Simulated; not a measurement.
## Te: stiffness from a series of strains

```yaml
crystal:
  lattice:
    - [4.23410, -2.37120, 0.00000]
    - [4.23410, 2.37120, 0.00000]
    - [-0.13045, 0.00000, 3.95735]
  atoms:
    - { symbol: Te, position: [0.67600, 0.67600, 0.67500] }
    - { symbol: Te, position: [0.32400, 0.32400, 0.32500] }
    - { symbol: Te, position: [0.00000, 0.00000, 0.00000] }
```

Atom numbers follow the list: Te1, Te2, Te3.

The cell comes from COD entry 1533530, which wasn't checked; take it as a given geometry.

No spin–orbit coupling, which matters for the heavy atoms here.

Theory: DFT, PBE, all-electron LAPW, scalar-relativistic.

Numerical set-up: a Γ-centred 8×8×8 k mesh, Fermi–Dirac smearing of 0.05 eV, basis error target 1 meV/atom, no spin polarisation.

The strain is applied along the Cartesian axes of the cell as listed (the other components stay zero). Fractional coordinates are held (clamped ions).

σ is the change of stress from the unstrained cell, whose pressure is 9.42 GPa (positive in compression); in σ tension is positive, so slopes are stress–strain coefficients at that pressure. In a metal the k mesh adds noise.

Only quantities that a quadratic follows smoothly over the whole series are listed; rougher ones are left out.

```tsv
εzz	σzz (GPa)	σxx (GPa)
-0.0300	-2.53	-1.96
-0.0100	-0.73	-0.65
0.0000	0.00	0.00
0.0100	0.65	0.61
0.0200	1.27	1.17
0.0300	1.87	1.70
```

Task: Fit the series and read off the stiffness at zero strain.

Result: Least-squares fits y = p0 + p1 x + p2 x² to the rows give σzz (GPa): p1 = 72.6, p2 = -360; σxx (GPa): p1 = 61.2, p2 = -140. So C33 = 73 GPa and C13 = 61 GPa, for these axes.

Task: One run, at εzz = -0.0200, is withheld. Predict its row.

Result: The fits give -1.61, -1.28; the run gave -1.56, -1.30.

Timing: 7 timed runs behind this (inputs of 3 atoms) took 52 s to 1.9 min of wall time each (median 79 s), on one thread of AMD EPYC 7R32 (Zen 2) or Intel Xeon 6975P-C (Granite Rapids), where recorded. Some hosts were shared, so the times are rough. The program was a development build.
